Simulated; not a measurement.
Geometry optimisation: input, command and trajectory.

```yaml
crystal:
  lattice:
    - [-2.0407642067, 2.0407642067, 3.3684815926]
    - [2.0407642067, -2.0407642067, 3.3684815926]
    - [2.0407642067, 2.0407642067, -3.3684815926]
  atoms:
    - { symbol: Sr, position: [0.0, 0.0, 0.0] }
    - { symbol: C, position: [0.4073486929, 0.4073486929, 0.0] }
    - { symbol: C, position: [0.5926513071, 0.5926513071, 0.0] }
basis:
  ecutwfc: 420
kpoints:
  mp_grid: { grid: [10, 10, 10] }
hamiltonian:
  xc: pbe
scf:
  occupations: { method: gaussian, width: 0.02 }
output:
  forces: true
  stress: true
  eigenvalues: true
relax:
  adjacent_minimum: "off"
  f_tol: 0.01
  max_steps: 30
  cell: { stress_tol: 0.1, fix: [volume] }
```

```bash
dft run input.yaml --threads 1 --pin off --max-ram 2560MiB --backend cpu --events-out ev --progress --plain --runs-dir out
```

Computed with DFT PBE, scalar-relativistic, plane waves, PAW.

The volume is held at 0.97 times that of the relaxed cell.

Of 5 frames 4 are shown, positions in Å and forces in eV/Å; the SCF threshold varies from step to step. Steps run on the plane waves of an earlier cell, with a Pulay correction in the pressure. The basis is chosen afresh for the last frame, the zero of the energies, and at times for earlier ones too; energy and pressure step there, also at an unchanged geometry.

```xyz
3
Lattice="-2.0408 2.0408 3.3685 2.0408 -2.0408 3.3685 2.0408 2.0408 -3.3685" Properties=species:S:1:pos:R:3:forces:R:3 pbc="T T T" step=1 free_energy_over_end_meV_per_atom=1.81 pressure_GPa=2.55
Sr    0.0000    0.0000    0.0000    0.0000    0.0000    0.0000
C     0.0000    0.0000    2.7443    0.0000    0.0000   -0.8783
C     0.0000    0.0000    3.9927    0.0000    0.0000    0.8783
3
Lattice="-2.0338 2.0338 3.3915 2.0338 -2.0338 3.3915 2.0338 2.0338 -3.3915" Properties=species:S:1:pos:R:3:forces:R:3 pbc="T T T" step=2 free_energy_over_end_meV_per_atom=0.15 pressure_GPa=1.61
Sr    0.0000    0.0000    0.0000    0.0000    0.0000    0.0000
C     0.0000    0.0000    2.7625    0.0000    0.0000   -0.1576
C     0.0000    0.0000    4.0205    0.0000    0.0000    0.1576
3
Lattice="-2.0373 2.0373 3.3800 2.0373 -2.0373 3.3800 2.0373 2.0373 -3.3800" Properties=species:S:1:pos:R:3:forces:R:3 pbc="T T T" step=3 free_energy_over_end_meV_per_atom=0.00 pressure_GPa=1.51
Sr    0.0000    0.0000    0.0000    0.0000    0.0000    0.0000
C     0.0000    0.0000    2.7498    0.0000    0.0000    0.0357
C     0.0000    0.0000    4.0101    0.0000    0.0000   -0.0357
3
Lattice="-2.0366 2.0366 3.3822 2.0366 -2.0366 3.3822 2.0366 2.0366 -3.3822" Properties=species:S:1:pos:R:3:forces:R:3 pbc="T T T" step=5 free_energy_over_end_meV_per_atom=0.00 pressure_GPa=1.52
Sr    0.0000    0.0000    0.0000    0.0000    0.0000    0.0000
C     0.0000    0.0000    2.7523    0.0000    0.0000    0.0006
C     0.0000    0.0000    4.0121    0.0000    0.0000   -0.0006
```

Time: 20 s on 1 thread of Intel(R) Xeon(R) Platinum 8488C (Sapphire Rapids), on a shared host, peak memory 0.46 GiB.